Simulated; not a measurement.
# TiRh3 (Pm-3m) under several functionals

Plane-wave DFT with scalar-relativistic PAW potentials. The same structure was relaxed (cell and atoms, symmetry kept) in separate runs at each level. No spin polarisation.

```csv
level,cutoff (eV),k mesh,V (Å³/atom),a (Å),B0 (GPa)
LDA,420,12×12×12,13.402,3.771,–
PBE+D3(BJ),420,12×12×12,13.791,3.807,–
r2SCAN,500,12×12×12,13.942,3.821,252
```

Question: Where does PBE (420 eV, k mesh 12×12×12) fall?

Answer: V (Å³/atom) 14.249, a (Å) 3.848, B0 (GPa) 230. Its volume is the largest of the set. The usual order of volumes, LDA < PBE, holds here (13.402, 14.249 Å³/atom). As a rule LDA overbinds; PBE's gradient term for exchange weakens bonds. Adding D3 to PBE changes the volume by -3.2 %; the term is attractive, so it pulls cells in. In metals the pairwise form ignores screening by the conduction electrons and often pulls in too far. r2SCAN lies 2.2 % under PBE in volume. B0 goes from 251.7 to 230.3 GPa as the volume grows by 2.2 %; on one curve with B' = 4.8 the volume alone, B ∝ V^(−B'), would give 226.7 GPa, and the rest of the difference is the functional's own stiffness.

Spin polarisation was left out, and a magnetic state may lie lower.

Cost: 15 of the runs behind this (inputs of 4 atoms) took 3.7 to 87 s of wall time each (median 23 s), on one thread of Arm Neoverse V1 or Intel Xeon Platinum 8559C (Emerald Rapids), where recorded. For example: PBE single point (7 runs), 3.7 to 4.5 s each; r2SCAN cell relaxation, 87 s. Each time covers all that its run computed. Some hosts were shared, and the program was a development build.
